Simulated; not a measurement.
# A crystal of cell content C4H16N8S4 at more than one level of theory

Plane-wave PAW calculations, scalar-relativistic unless spin-orbit coupling is named; Γ-centred meshes, relaxations with the symmetry kept. Pressure is positive in compression. No spin polarisation at the first level.

Cutoff 420 eV; k points 4×4×4 on the computed 32-atom cell (Γ-centred); Gaussian smearing, width 0.02 eV; no spin polarisation.

Structure relaxed with PBE+D3(BJ):

```
H C S N
1.0
     7.45575    0.00000    0.00000
     0.00000    8.57155    0.00000
     0.00000    0.00000    5.45421
H C S N
16 4 4 8
Cartesian
  1.4851 3.2528 3.1096
  2.2427 5.3187 0.3825
  5.2130 1.0329 5.0717
  5.9706 7.5386 2.3446
  5.9706 5.3187 2.3446
  5.2130 3.2528 5.0717
  2.2427 7.5386 0.3825
  1.4851 1.0329 3.1096
  0.6715 4.1984 4.3596
  3.0564 4.3732 1.6325
  4.3994 0.0874 3.8217
  6.7842 8.4842 1.0946
  6.7842 4.3732 1.0946
  4.3994 4.1984 3.8217
  3.0564 8.4842 1.6325
  0.6715 0.0874 4.3596
  0.6316 2.1429 4.5943
  3.0963 6.4287 1.8672
  4.3595 2.1429 3.5870
  6.8242 6.4287 0.8599
  7.2655 2.1429 0.6551
  3.9181 6.4287 3.3822
  3.5376 2.1429 2.0720
  0.1903 6.4287 4.7991
  0.9674 3.2870 3.9904
  2.7604 5.2845 1.2633
  4.6953 0.9988 4.1910
  6.4883 7.5728 1.4638
  6.4883 5.2845 1.4638
  4.6953 3.2870 4.1910
  2.7604 7.5728 1.2633
  0.9674 0.9988 3.9904
```

Problem. What changes with PBEsol (relaxed anew)?

Solution.
| level | cell | cutoff (eV) | k mesh | primitive cell | V (Å³/atom) | P (GPa; residual where relaxed) | gap on mesh (eV) |
| --- | --- | --- | --- | --- | --- | --- | --- |
| PBE+D3(BJ) | relaxed | 420 | 4×4×4 | a = 7.46 Å, b = 8.57 Å, c = 5.45 Å, α = 90.00°, β = 90.00°, γ = 90.00° | 10.9 | -0.01 | 3.42 |
| PBEsol | relaxed | 420 | 4×4×4 | a = 8.06 Å, b = 8.41 Å, c = 6.60 Å, α = 90.00°, β = 90.00°, γ = 90.00° | 14.0 | 0.01 | 3.90 |

The volumes differ by 28 %: in a crystal of weakly bound units the cell follows the treatment of dispersion, and a level without it swells.

Cost: 2 runs of about 74 core-minutes in all, on Arm Neoverse V1 (shared hosts).